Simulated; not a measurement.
## Two-dimensional strain map in Cs3Sb

The calculation used an electronic-structure code, DFT PBEsol, scalar-relativistic, plane waves, PAW. The runs took a 420 eV cutoff, a Γ-centred 6×6×6 mesh and Gaussian smearing (0.05 eV). No spin polarisation. Energies are free energies at this smearing, counted from the undisturbed cell; pressure is positive in compression.

The starting cell (as given, not relaxed at this level; it stands at -0.7 GPa, and it needn't be the usual structure):

```yaml
crystal:
  lattice:
    - [0.00000, 4.62278, 4.62278]
    - [4.62278, 0.00000, 4.62278]
    - [4.62278, 4.62278, 0.00000]
  atoms:
    - { symbol: Cs, position: [0.75000, 0.75000, 0.75000] }
    - { symbol: Cs, position: [0.25000, 0.25000, 0.25000] }
    - { symbol: Cs, position: [0.50000, 0.50000, 0.50000] }
    - { symbol: Sb, position: [0.00000, 0.00000, 0.00000] }
```

The cell is strained by p along both x and y and by q along z, fractional coordinates fixed. Points are written (p, q).

Energy above the undisturbed cell in meV/atom (a dash: not computed):

```
 p \ q  -0.080  0.000  0.080
-0.080    56.1   10.7    0.3
 0.000       ?    0.0   26.1
 0.080       ?   63.7      –
```

Question: Fill in the withheld energies.

Answer: (0.000, -0.080): -5.3; (0.080, -0.080): 30.9.

Cost: 8 of the runs behind this (PBEsol single point; inputs of 4 atoms) took 4.8 to 10 s of wall time each (median 8.5 s), on one thread (processor not recorded). The program was a development build.
